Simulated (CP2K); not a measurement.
# Al2O3 in CP2K: the effect of pseudo set

Al2O3:

```
Al O
1.0
     6.02149    0.00000    0.00000
     5.27333    2.90695    0.00000
     5.27333    1.35720    2.57068
Al O
2 3
Direct
  0.30674 0.30674 0.30674
  0.80706 0.80706 0.80706
  0.19349 0.19349 0.19349
  0.41788 0.41788 0.41788
  0.97183 0.97183 0.97183
```

Measurements of this composition are mostly on another form, of space group No. 167.

Alike in all runs:

* Program: CP2K 2026.2
* Task: single point
* Functional: PBE
* Density cutoff: 8163 eV
* k mesh: 10 × 10 × 10
* Occupations: fermi-dirac, width 0.05 eV
* Spin: no spin polarisation

| pseudo set | gap on the mesh (eV) | pressure (GPa) |
| --- | --- | --- |
| PBE | 4.33 | 7.0 |
| PADE | ? | ? |
| BLYP | 4.32 | 6.7 |
| SCAN | 4.55 | 4.5 |
| PBE0 | 4.32 | 5.7 |

Task: What does the run with pseudo set PADE give?

Result: gap on the mesh 4.42 eV; pressure -1.7 GPa.

Caveats: the basis of atomic orbitals isn't converged, which shifts pressures, moduli and gaps; the potentials were made for another functional, which shifts forces and pressure (some runs).

A k mesh can miss the band edges.

Run times: 5 timed runs behind this (PBE single point; inputs of 5 atoms) needed 2.1 min of wall time each, on one thread of Arm Neoverse V2. Launch command: `OMP_NUM_THREADS=1 cp2k.psmp -i al2o3_scf.inp -o al2o3_scf.out`. The hosts were shared, so the times are rough.
